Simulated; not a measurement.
Crystal: LiHg.

```xyz
2
Lattice="3.2870 0.0000 0.0000 0.0000 3.2870 0.0000 0.0000 0.0000 3.2870" Properties=species:S:1:pos:R:3 pbc="T T T"
Hg    1.6435    1.6435    1.6435
Li    0.0000    0.0000    0.0000
```

```yaml
Program: an electronic-structure code
Task: relaxation of cell and atoms
Functional: LDA
Potentials_or_basis: built-in PAW
Cutoff: "420 eV (not typed: the program's choice for these potentials)"
k_mesh: 8 × 8 × 8
Occupations: fermi-dirac, width 0.05 eV
Spin: no spin polarisation
```

At the start: volume 17.76 Å³/atom.

How do energy, volume and symmetry change on relaxing?

It ends after 5 steps and the volume is 16.38 Å³/atom (-7.7 %); space group Pm-3m (No. 221, to 0.05 Å).

The path:
```
step  energy change (eV)  largest force (eV/Å)  volume (Å³)
   1              0.0000                0.0000        35.51
   2             -0.0249                0.0000        31.98
   3             -0.0275                0.0000        32.98
   4             -0.0277                0.0000        32.77
   5             -0.0273                0.0000        32.77
```

Final structure:
```yaml
crystal:
  lattice:
    - [3.19992, 0.00000, 0.00000]
    - [0.00000, 3.19992, 0.00000]
    - [0.00000, 0.00000, 3.19992]
  atoms:
    - { symbol: Hg, position: [0.50000, 0.50000, 0.50000] }
    - { symbol: Li, position: [0.00000, 0.00000, 0.00000] }
```

Caveat: the plane-wave basis is chosen anew once the cell has moved, so the energies of steps on either side of that aren't comparable; the PAW data sets come from PBE, with cores solved anew for the run's functional, which leaves a small shift of forces and pressure.

Run time: the LDA cell relaxation behind this (2 atoms in its input) took 1.3 s on 2 threads of AMD EPYC 9R45 (Zen 5), with a peak memory of 0.37 GiB. Command: `dft run input.yaml --threads 2 --pin off --max-ram 5632MiB --backend cpu --events-out ev --progress --plain --runs-dir out`. The host was shared, and the program was a development build.
